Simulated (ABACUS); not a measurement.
# ZrN (Fm-3m) in ABACUS: further runs, part 2 of 2

ABACUS 3.10.1. Earlier steps stand in the parts before.

## (5) Single point, AM05

run_abacus.py

```python
"""ABACUS run from a structure file: ASE reads it, the script writes STRU, KPT and INPUT."""
import re
import subprocess
from ase.io import read
from ase.units import Bohr

atoms = read("ZrN.xyz")
atoms = atoms[(-atoms.numbers).argsort(kind="stable")]  # ABACUS lists atoms element by element
pseudo = {'Zr': 'Zr_ONCV_PBE-1.2.upf', 'N': 'N_ONCV_PBE-1.2.upf'}
orbital = {'Zr': 'Zr_confined-atom_8au_3s2p2d1f.orb', 'N': 'N_confined-atom_6au_2s2p1d.orb'}
magmoms = None
kmesh = [7, 7, 7]
params = {
    'suffix': 'ZrN',
    'calculation': 'scf',
    'basis_type': 'lcao',
    'pseudo_dir': './',
    'orbital_dir': './',
    'symmetry': 1,
    'dft_functional': 'GGA_X_AM05+GGA_C_AM05',
    'ecutwfc': 100,
    'pseudo_rcut': 7,
    'nspin': 1,
    'nbands': 19,
    'ks_solver': 'genelpa',
    'smearing_method': 'fd',
    'smearing_sigma': 0.00367493,
    'scf_thr': 1e-07,
    'scf_nmax': 100,
    'mixing_type': 'broyden',
    'mixing_beta': 0.7,
    'cal_force': 1,
    'cal_stress': 1,
    'out_mul': 1,
    'out_chg': 1,
}

symbols = atoms.get_chemical_symbols()
elements = list(dict.fromkeys(symbols))
lines = ["ATOMIC_SPECIES"] + [f"{e} {atoms.get_masses()[symbols.index(e)]:.4f} {pseudo[e]}" for e in elements]
if orbital:
    lines += ["", "NUMERICAL_ORBITAL"] + [orbital[e] for e in elements]
lines += ["", "LATTICE_CONSTANT", f"{1 / Bohr:.10f}", "", "LATTICE_VECTORS"]
lines += [" ".join(f"{x:.10f}" for x in v) for v in atoms.cell]
lines += ["", "ATOMIC_POSITIONS", "Direct"]
for e in elements:
    lines += ["", e, "0.0", str(symbols.count(e))]
    for i, p in enumerate(atoms.get_scaled_positions(wrap=False)):
        if symbols[i] == e:
            mag = "" if magmoms is None else " mag " + " ".join(str(x) for x in (magmoms[i] if isinstance(magmoms[i], list) else [magmoms[i]]))
            lines.append(" ".join(f"{x:.10f}" for x in p) + " 1 1 1" + mag)
open("STRU", "w").write("\n".join(lines) + "\n")
open("KPT", "w").write("K_POINTS\n0\nGamma\n%d %d %d 0 0 0\n" % tuple(kmesh))
open("INPUT", "w").write("INPUT_PARAMETERS\n" + "".join(f"{k:<20s}{v}\n" for k, v in params.items()))

done = subprocess.run(['mpirun', '-np', '4', 'abacus'])
if done.returncode:
    raise SystemExit(done.returncode)
log = open("OUT.ZrN/running_scf.log").read()
print("final energy (eV):", re.findall(r"FINAL_ETOT_IS (\S+)", log))
```

ZrN.xyz

```xyz
2
Lattice="0.0000000000 2.3000000000 2.3000000000 2.3000000000 0.0000000000 2.3000000000 2.3000000000 2.3000000000 0.0000000000" Properties=species:S:1:pos:R:3 pbc="T T T"
Zr     2.3000000000      2.3000000000      2.3000000000
N      0.0000000000      0.0000000000      0.0000000000
```

Command:

```console
OMP_NUM_THREADS=1 python run_abacus.py > log
```

It converged, with:

- Free energy: -1561.9373 eV
- Pressure: -6.8 GPa
- Band gap on the k mesh: none (metal or under the smearing width)
- Mulliken charges: Zr +0.65; N -0.65 e

Levels at points of the mesh, in eV from the Fermi level:
```
           k point  band 6  band 7  band 8  band 9  band 10  band 11  band 12  band 13
(0.00, 0.00, 0.00)   -2.78   -2.78   -2.78   -0.57    -0.57    -0.57     1.40     1.40
```

Caveat: the atomic orbitals were generated for these runs and aren't a published set; Mulliken charges move with the basis; the potentials were made for another functional, which shifts forces and pressure; the basis of atomic orbitals isn't converged, which shifts pressures, moduli and gaps.

## (6) Single point, BLYP

Changes to run_abacus.py since step 5:

```diff
@@ -19,3 +19,3 @@
     'symmetry': 1,
-    'dft_functional': 'GGA_X_AM05+GGA_C_AM05',
+    'dft_functional': 'GGA_X_B88+GGA_C_LYP',
     'ecutwfc': 100,
```

ZrN.xyz is that of step 5.

Potentials or basis: SG15 ONCV 1.2 PBE, DZP LCAO (the cutoffs set its grid).

Command:

```console
OMP_NUM_THREADS=1 python run_abacus.py > log
```

running log:

```text
ABACUS v3.10.1

               Atomic-orbital Based Ab-initio Computation at UStc

 ------------------------------------------------------------------------------------

 READING GENERAL INFORMATION
                           global_out_dir = OUT.ZrN/
                           global_in_card = INPUT
                               pseudo_dir = ./
                              orbital_dir = ./
                                    DSIZE = 4
                                    GSIZE = 1

 READING UNITCELL INFORMATION
                                    ntype = 2
                  lattice constant (Bohr) = 1.88973
              lattice constant (Angstrom) = 1

 READING ATOM TYPE 1
                               atom label = Zr
                      L=0, number of zeta = 3
                      L=1, number of zeta = 2
                      L=2, number of zeta = 2
                      L=3, number of zeta = 1
             number of atom for this type = 1

 READING ATOM TYPE 2
                               atom label = N
                      L=0, number of zeta = 2
                      L=1, number of zeta = 2
                      L=2, number of zeta = 1
             number of atom for this type = 1

                        TOTAL ATOM NUMBER = 2
[... 339 lines left out ...]
 E_KohnSham     -114.7936358565      -1561.8475417857
 E_KS(sigma->0) -114.7934351996      -1561.8448117086
 E_Harris       -114.7936359356      -1561.8475428615
 E_band         -1.6527529482        -22.4868574813
 E_one_elec     -7.7823353323        -105.8841042657
 E_Hartree      14.0273814626        190.8523159113
 E_xc           -16.8582847118       -229.3687305873
 E_Ewald        -104.1799959612      -1417.4415626898
 E_entropy(-TS) -0.0004013138        -0.0054601543
 E_descf        0.0000000000         0.0000000000
 E_exx          0.0000000000         0.0000000000
 E_Fermi        1.3329446066         18.1356417684
----------------------------------------------------------

 charge density convergence is achieved
 final etot is -1561.8475418 eV
 EFERMI = 18.135641768 eV

 STATE ENERGY(eV) AND OCCUPATIONS    NSPIN == 1
 1/20 kpoint (Cartesian) = 0.0000 0.0000 0.0000 (682 pws)
       1       -31.7784     0.00583090
       2       -9.54083     0.00583090
       3       -9.54083     0.00583090
       4       -9.54083     0.00583090
       5        1.81753     0.00583090
       6        15.2966     0.00583090
[... 104 lines left out ...]
       6        12.1135       0.139942
[... 11 lines left out ...]
      18        37.9310        0.00000
      19        40.5513        0.00000

[... levels at 14 further k points ...]

 correction force for each atom along direction 1 is 1.96046e-14
 correction force for each atom along direction 2 is -7.61691e-15
 correction force for each atom along direction 3 is 1.91582e-14
------------------------------------------------------------------------------------------
 TOTAL-FORCE (eV/Angstrom)
------------------------------------------------------------------------------------------
                       Zr1         0.0000000000         0.0000000000         0.0000000000
                        N1         0.0000000000         0.0000000000         0.0000000000
------------------------------------------------------------------------------------------

----------------------------------------------------------------
 TOTAL-STRESS (KBAR)
----------------------------------------------------------------
        76.0521687551        -0.0000000000         0.0000000000
        -0.0000000000        76.0521687551         0.0000000000
        -0.0000000000        -0.0000000000        76.0521687551
----------------------------------------------------------------
 TOTAL-PRESSURE: 76.052169 KBAR

 --------------------------------------------
 !FINAL_ETOT_IS -1561.8475417857275716 eV
 --------------------------------------------
```

What came out:

- Free energy: -1561.8475 eV
- Pressure: 7.6 GPa
- Band gap on the k mesh: none (metal or under the smearing width)
- Mulliken charges: Zr +0.83; N -0.83 e

Caveat: the atomic orbitals were generated for these runs and aren't a published set; Mulliken charges move with the basis; the potentials were made for another functional, which shifts forces and pressure; the basis of atomic orbitals isn't converged, which shifts pressures, moduli and gaps.

## (7) The runs side by side

| level | gap on the mesh (eV) | pressure (GPa) |
| --- | --- | --- |
| LDA | none | -9.4 |
| PBE | none | -0.5 |
| PBEsol | none | -6.5 |
| AM05 | none | -6.8 |
| BLYP | none | 7.6 |

Alike in all rows: task single point; potentials or basis SG15 ONCV 1.2 PBE, DZP LCAO (the cutoffs set its grid); no spin polarisation; cell as given; k mesh 7 × 7 × 7; cutoff (eV) 1361; smearing fermi-dirac 0.05 eV.

Caveats: the atomic orbitals were generated for these runs and aren't a published set; the basis of atomic orbitals isn't converged, which shifts pressures, moduli and gaps; the potentials were made for another functional, which shifts forces and pressure (some runs).

Total energies depend on the potentials used, so only differences within one code and one set of settings carry meaning.
